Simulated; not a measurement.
The system is TbP.

```
Tb P
1.0
     0.00000    2.84400    2.84400
     2.84400    0.00000    2.84400
     2.84400    2.84400    0.00000
Tb P
1 1
Direct
  0.00000 0.00000 0.00000
  0.50000 0.50000 0.50000
```

Alike in all runs: program unnamed; functional PBE; potentials or basis built-in PAW; cutoff 420 eV (not typed: the program's choice for these potentials); k mesh 8 × 8 × 8; occupations fermi-dirac, width 0.05 eV.

Starts and where they ended:

```tsv
start	free energy over the lowest (meV/atom)	net moment (μB)	site or absolute moments (μB)	gap
collinear spin, ferromagnetic start of up to 6 μB	0.0	6.01	Tb +5.92; P -0.01	none (metal or under the smearing width)
no spin polarisation	2859.3	-	-	none (metal or under the smearing width)
collinear spin, random start of up to 5.71 μB	0.0	-6.01	Tb -5.92; P +0.01	none (metal or under the smearing width)
```

Allowing spin polarisation gains 2859 meV/atom. A still lower state may exist.

Caveats: without U or exact exchange the f levels are misplaced, which can close gaps and shift moments and volumes; the magnetic or orbital state may not be the lowest (some runs); spin-orbit coupling is left out, which moves the levels of the heavy elements (some runs).

Cost: 3 timed runs behind this (PBE single point; inputs of 2 atoms) took 1.3 to 7.3 s of wall time each, on 2 threads of AMD EPYC 7R43 (Zen 3). Launch command: `dft run input.yaml --threads 2 --pin off --max-ram 5632MiB --backend cpu --events-out ev --progress --plain --runs-dir out`. The hosts were shared with other jobs. The program was a development build.
